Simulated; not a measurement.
# Field gradients of PH6NO3 from run to run

Cell of run 1: a Materials Project structure (computed, not necessarily an observed phase), atoms as given.

Space group P2_1/c (No. 14); a = 6.3121, b = 8.2897, c = 8.9531 Å, β = 119.00°.

```
site  Wyckoff  site symmetry       x       y       z
  H1       4e              1  0.8702  0.4551  0.6144
  H5       4e              1  0.8315  0.7777  0.4618
  H9       4e              1  0.3592  0.7696  0.6807
 H13       4e              1  0.3491  0.8525  0.5014
 H17       4e              1  0.2903  0.9659  0.6353
 H21       4e              1  0.5759  0.9036  0.6952
   P       4e              1  0.9417  0.6094  0.6895
   N       4e              1  0.3961  0.8720  0.6284
 O33       4e              1  0.7744  0.7316  0.5416
 O37       4e              1  0.8633  0.6212  0.8256
 O41       4e              1  0.2111  0.6300  0.7511
```

One atom of each set is listed.

All runs are DFT with the program (plane waves and PAW, scalar-relativistic unless spin–orbit coupling is named, Γ-centred meshes, Fermi–Dirac smearing where given) in this cell.

Run 1: PBE, atoms as given; 420 eV, 4×3×3 k-points, smearing 0.02 eV.
Run 2: r2SCAN, atoms as given; 500 eV, 4×3×3 k-points, smearing 0.02 eV.
Run 3: PBEsol, atoms as given; 420 eV, 4×3×3 k-points, smearing 0.02 eV.

```csv
run,O33 V_zz (η),O37 V_zz (η),O41 V_zz (η)
1,11.40 (0.64),8.62 (0.28),7.37 (0.09)
2,?,?,?
3,11.10 (0.63),8.37 (0.28),7.10 (0.10)
```

V_zz in 10²¹ V/m²; 3 of the 11 sets of like atoms are followed.

Task: Estimate the row of run 2.

Result: O33: 11.57 (0.64); O37: 8.74 (0.27); O41: 7.58 (0.07). It lies nearest to run 1, from whose tensors on these sites it differs by 0.21 at most (largest principal value of the difference, on O41).

In runs 2, 3 the atoms aren't at the calculated equilibrium (largest force 0.72, 0.35 eV/Å).

Timing: 3 timed runs behind this (inputs of 44 atoms) took 62 s to 2.4 min of wall time each, on one thread of Arm Neoverse V2. Launch command: `dft run input.yaml --threads 1 --pin off --max-ram 2560MiB --backend cpu --events-out ev --progress --plain --runs-dir out`. The hosts were shared with other jobs. The program was a development build.
